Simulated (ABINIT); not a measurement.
The system is TiW.

```
CELL_PARAMETERS angstrom
1.59373 -2.25463 0.00000
1.59373 2.25463 0.00000
0.00000 0.00000 4.46812
ATOMIC_POSITIONS crystal
W 0.50000 0.50000 0.50000
Ti 0.00000 0.00000 0.00000
```

The cell comes from a database or a generator and needn't be the stable form of this composition.

```yaml
Program: ABINIT 10.8.3 (patched build)
Task: relaxation of cell and atoms
Functional: PBEsol
Potentials_or_basis: PseudoDojo NC SR PBEsol v0.4.1 standard
Cutoff: 1143 eV
k_mesh: 7 × 7 × 4
Occupations: fermi-dirac, width 0.05 eV
Spin: no spin polarisation
```

At the start: pressure -5.4 GPa; volume 16.06 Å³/atom.

**Question.** Where does the relaxation end?

**Answer.** Over 10 steps the energy falls by 11.1 meV/atom and the volume is 15.60 Å³/atom (-2.8 %); space group Cmmm (No. 65, to 0.05 Å).

The path:
| step | energy change (eV) | largest force (eV/Å) | pressure (GPa) | volume (Å³) |
| --- | --- | --- | --- | --- |
| 1 | 0.0000 | 0.0000 | -5.38 | 32.11 |
| 2 | -0.0146 | 0.0000 | -2.24 | 31.59 |
| 3 | -0.0200 | 0.0000 | 0.56 | 31.14 |
| 4 | -0.0210 | 0.0000 | 0.65 | 31.12 |
| 5 | -0.0221 | 0.0000 | 0.16 | 31.18 |
| 6 | -0.0221 | 0.0000 | 0.02 | 31.20 |
| 7 | -0.0221 | 0.0000 | -0.01 | 31.20 |
| 8 | -0.0221 | 0.0000 | -0.03 | 31.20 |
| 9 | -0.0221 | 0.0000 | -0.02 | 31.20 |
| 10 | -0.0221 | 0.0000 | 0.00 | 31.20 |

Final structure:
```
CELL_PARAMETERS angstrom
1.55929 -2.26551 0.00000
1.55929 2.26551 0.00000
0.00000 0.00000 4.41586
ATOMIC_POSITIONS crystal
W 0.50000 0.50000 0.50000
Ti 0.00000 0.00000 0.00000
```

Run time: the PBEsol cell relaxation behind this (2 atoms in its input) took 17 min of wall time on one thread of Arm Neoverse V2. The command was `abinit run.abi > log 2>&1`. The host was shared with other jobs, which can slow a run.
